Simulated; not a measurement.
# A sublattice moved along a line in Li2S

The calculation used DFT LDA, scalar-relativistic, plane waves, PAW. Cutoff 420 eV, Γ-centred 8×8×8 k-points, Gaussian smearing of 0.05 eV. No spin polarisation. Energies are free energies at this smearing, counted from the undisturbed cell; pressure is positive in compression.

Zero of the scan (as given, not relaxed at this level; it stands at -3.0 GPa):

```yaml
crystal:
  lattice:
    - [0.00000, 2.85400, 2.85400]
    - [2.85400, 0.00000, 2.85400]
    - [2.85400, 2.85400, 0.00000]
  atoms:
    - { symbol: Li, position: [0.25000, 0.25000, 0.25000] }
    - { symbol: Li, position: [0.75000, 0.75000, 0.75000] }
    - { symbol: S, position: [0.00000, 0.00000, 0.00000] }
```

Every Li atom is moved by x along the Cartesian unit vector (-0.577, -0.577, -0.577); the cell and all other atoms stay fixed.

```tsv
x (Å)	ΔE (meV/cell)	force along x on the moved atoms (eV/Å)	pressure (GPa)	gap on the mesh (eV)
-0.1000	17.2	0.35	-2.8	3.17
-0.0500	4.3	0.17	-2.9	3.17
0.0000	0.0	0.00	-3.0	3.17
0.0125	0.3	-0.04	-3.0	3.17
0.0250	1.1	-0.08	-3.0	3.17
0.0375	2.4	-0.13	-3.0	3.17
0.0625	6.7	-0.21	-2.9	3.17
0.0750	9.6	-0.26	-2.9	3.17
0.0875	13.1	-0.30	-2.8	3.17
```

By symmetry 0.1000 repeats -0.1000, -0.0750 repeats 0.0750, 0.0500 repeats -0.0500, -0.0250 repeats 0.0250 in energy, with the opposite slope along the path.

Cost: 9 of the runs behind this (LDA single point; inputs of 3 atoms) took 0.93 to 2.7 s of wall time each (median 2.7 s), on one thread (processor not recorded). The program was a development build.
